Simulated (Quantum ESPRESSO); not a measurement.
Set up this calculation in Quantum ESPRESSO 7.5, as the native input.

* Task: band structure
* Functional: LDA
* Potentials or basis: GBRV 1.5 LDA
* Cutoff: 762 eV
* Density cutoff: 6095 eV
* k mesh: 6 × 6 × 6
* Occupations: fermi-dirac, width 0.05 eV
* Spin: no spin polarisation
* Form of the LDA correlation: PZ81
* Mixing beta: 0.5
* Most SCF iterations: 120
* SCF threshold: 6e-10 Ry

CuCl2:

```
Cu Cl
1.0
     4.52065    0.00000    0.00000
     0.00000    4.52065    0.00000
     0.00000    0.00000    4.31771
Cu Cl
1 2
Direct
  0.00000 0.00000 0.00000
  0.00000 0.50000 0.00000
  0.50000 0.00000 0.00000
```

Measurements of this composition are mostly on another form, of space group No. 12.

These files were run (other wordings do the same):

pw.in

```
&CONTROL
  calculation = 'scf'
  prefix = 'pwscf'
  outdir = './tmp'
  pseudo_dir = './pseudo'
  tprnfor = .true.
  tstress = .true.
  disk_io = 'low'
/
&SYSTEM
  ibrav = 0
  celldm(1) = 8
  nat = 3
  ntyp = 2
  ecutwfc = 56
  ecutrho = 448
  nbnd = 24
  occupations = 'smearing'
  smearing = 'fd'
  degauss = 0.00367493
/
&ELECTRONS
  conv_thr = 6d-10
  electron_maxstep = 120
  mixing_beta = 0.5
/
ATOMIC_SPECIES
Cu    63.5460 cu_lda_v1.2.uspp.F.UPF
Cl    35.4500 cl_lda_v1.4.uspp.F.UPF
CELL_PARAMETERS alat
  1.0678483282297   0.0000000000000   0.0000000000000
  0.0000000000000   1.0678483282297   0.0000000000000
  0.0000000000000   0.0000000000000   1.0199116456263
ATOMIC_POSITIONS crystal
Cu     0.0000000000    0.0000000000    0.0000000000
Cl     0.0000000000    0.5000000000    0.0000000000
Cl     0.5000000000    0.0000000000    0.0000000000
K_POINTS automatic
6 6 6 0 0 0
```

bands.in

```
&CONTROL
  calculation = 'bands'
  prefix = 'pwscf'
  outdir = './tmp'
  pseudo_dir = './pseudo'
  disk_io = 'low'
  verbosity = 'high'
/
&SYSTEM
  ibrav = 0
  celldm(1) = 8
  nat = 3
  ntyp = 2
  ecutwfc = 56
  ecutrho = 448
  nbnd = 24
  occupations = 'smearing'
  smearing = 'fd'
  degauss = 0.00367493
/
&ELECTRONS
  conv_thr = 1d-08
  electron_maxstep = 120
  mixing_beta = 0.5
  diago_full_acc = .true.
  startingwfc = 'random'
/
ATOMIC_SPECIES
Cu    63.5460 cu_lda_v1.2.uspp.F.UPF
Cl    35.4500 cl_lda_v1.4.uspp.F.UPF
CELL_PARAMETERS alat
  1.0678483282297   0.0000000000000   0.0000000000000
  0.0000000000000   1.0678483282297   0.0000000000000
  0.0000000000000   0.0000000000000   1.0199116456263
ATOMIC_POSITIONS crystal
Cu     0.0000000000    0.0000000000    0.0000000000
Cl     0.0000000000    0.5000000000    0.0000000000
Cl     0.5000000000    0.0000000000    0.0000000000
K_POINTS crystal
60
 0.0000000000  0.0000000000  0.0000000000 1
 0.0000000000  0.1000000000  0.0000000000 1
 0.0000000000  0.2000000000  0.0000000000 1
 0.0000000000  0.3000000000  0.0000000000 1
 0.0000000000  0.4000000000  0.0000000000 1
 0.0000000000  0.5000000000  0.0000000000 1
 0.1000000000  0.5000000000  0.0000000000 1
 0.2000000000  0.5000000000  0.0000000000 1
 0.3000000000  0.5000000000  0.0000000000 1
 0.4000000000  0.5000000000  0.0000000000 1
 0.5000000000  0.5000000000  0.0000000000 1
 0.4375000000  0.4375000000  0.0000000000 1
 0.3750000000  0.3750000000  0.0000000000 1
 0.3125000000  0.3125000000  0.0000000000 1
 0.2500000000  0.2500000000  0.0000000000 1
 0.1875000000  0.1875000000  0.0000000000 1
 0.1250000000  0.1250000000  0.0000000000 1
 0.0625000000  0.0625000000  0.0000000000 1
 0.0000000000  0.0000000000  0.0000000000 1
 0.0000000000  0.0000000000  0.0833333333 1
 0.0000000000  0.0000000000  0.1666666667 1
 0.0000000000  0.0000000000  0.2500000000 1
 0.0000000000  0.0000000000  0.3333333333 1
 0.0000000000  0.0000000000  0.4166666667 1
 0.0000000000  0.0000000000  0.5000000000 1
 0.0000000000  0.0833333333  0.5000000000 1
 0.0000000000  0.1666666667  0.5000000000 1
 0.0000000000  0.2500000000  0.5000000000 1
 0.0000000000  0.3333333333  0.5000000000 1
 0.0000000000  0.4166666667  0.5000000000 1
 0.0000000000  0.5000000000  0.5000000000 1
 0.0833333333  0.5000000000  0.5000000000 1
 0.1666666667  0.5000000000  0.5000000000 1
 0.2500000000  0.5000000000  0.5000000000 1
 0.3333333333  0.5000000000  0.5000000000 1
 0.4166666667  0.5000000000  0.5000000000 1
 0.5000000000  0.5000000000  0.5000000000 1
 0.4444444444  0.4444444444  0.5000000000 1
 0.3888888889  0.3888888889  0.5000000000 1
 0.3333333333  0.3333333333  0.5000000000 1
 0.2777777778  0.2777777778  0.5000000000 1
 0.2222222222  0.2222222222  0.5000000000 1
 0.1666666667  0.1666666667  0.5000000000 1
 0.1111111111  0.1111111111  0.5000000000 1
 0.0555555556  0.0555555556  0.5000000000 1
 0.0000000000  0.0000000000  0.5000000000 1
 0.0000000000  0.5000000000  0.0000000000 1
 0.0000000000  0.5000000000  0.0833333333 1
 0.0000000000  0.5000000000  0.1666666667 1
 0.0000000000  0.5000000000  0.2500000000 1
 0.0000000000  0.5000000000  0.3333333333 1
 0.0000000000  0.5000000000  0.4166666667 1
 0.0000000000  0.5000000000  0.5000000000 1
 0.5000000000  0.5000000000  0.0000000000 1
 0.5000000000  0.5000000000  0.0833333333 1
 0.5000000000  0.5000000000  0.1666666667 1
 0.5000000000  0.5000000000  0.2500000000 1
 0.5000000000  0.5000000000  0.3333333333 1
 0.5000000000  0.5000000000  0.4166666667 1
 0.5000000000  0.5000000000  0.5000000000 1
```

Potentials or basis: GBRV 1.5 LDA.

Run with:

```sh
$ OMP_NUM_THREADS=1 mpirun -n 2 pw.x -nk 2 -in pw.in > pw.out
$ OMP_NUM_THREADS=1 mpirun -n 2 pw.x -nk 2 -in bands.in > bands.out
```

Results of the run:

```
Pressure               : -3.3 GPa
Band gap on the k mesh : none (metal or under the smearing width)
```

Caveat: some levels on the path didn't converge; an odd number of electrons without spin polarisation forces a metal; a magnetic or distorted state may lie lower; the run has no spin polarisation; semilocal functionals often make such compounds metallic where correlation or magnetic order opens a gap, which also shifts bond lengths.

Run time: 2.3 min on 2 MPI ranks on Intel(R) Xeon(R) Platinum 8375C CPU @ 2.90GHz (Ice Lake), on a shared host, peak memory 0.52 GiB a rank.
